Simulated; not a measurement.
Ge2Mo:

```
CELL_PARAMETERS angstrom
-1.66010 1.66010 4.09319
1.66010 -1.66010 4.09319
1.66010 1.66010 -4.09319
ATOMIC_POSITIONS crystal
Mo 0.00000 0.00000 0.00000
Ge 0.33833 0.33833 0.00000
Ge 0.66167 0.66167 0.00000
```

The cell comes from a database or a generator and needn't be the stable form of this composition.

Base run:

- Program: an electronic-structure code
- Functional: PBEsol
- Potentials or basis: built-in PAW
- Cutoff: 420 eV (not typed: the program's choice for these potentials)
- k mesh: 11 × 11 × 11
- Occupations: fermi-dirac, width 0.05 eV
- Spin: no spin polarisation
- Hubbard terms: Mo d U = 4 eV

Its results: band gap on the k mesh none (metal or under the smearing width); pressure -2.9 GPa; largest force 0.184 eV/Å.

**Question.** The run is repeated on the same cell with these changes: hubbard terms from Mo d U = 4 eV to Mo d U = 8 eV. What comes out?

**Answer.** Band gap on the k mesh none (metal or under the smearing width); pressure 0.2 GPa; largest force 0.548 eV/Å.

Caveats: U without spin polarisation on a metal has little footing; the PAW data sets come from PBE, with cores solved anew for the run's functional, which leaves a small shift of forces and pressure; the U is typed as a test and isn't derived for this compound.

Run times: of two timed runs behind this (inputs of 3 atoms), the shorter took 33 s of wall time and the longer 34 s, on 2 threads of Intel Xeon at 2.5 GHz (Skylake/Cascade Lake). Launch command: `dft run input.yaml --threads 2 --pin off --max-ram 5632MiB --backend cpu --events-out ev --progress --plain --runs-dir out`. The hosts were shared, so the times are rough. The program was a development build.
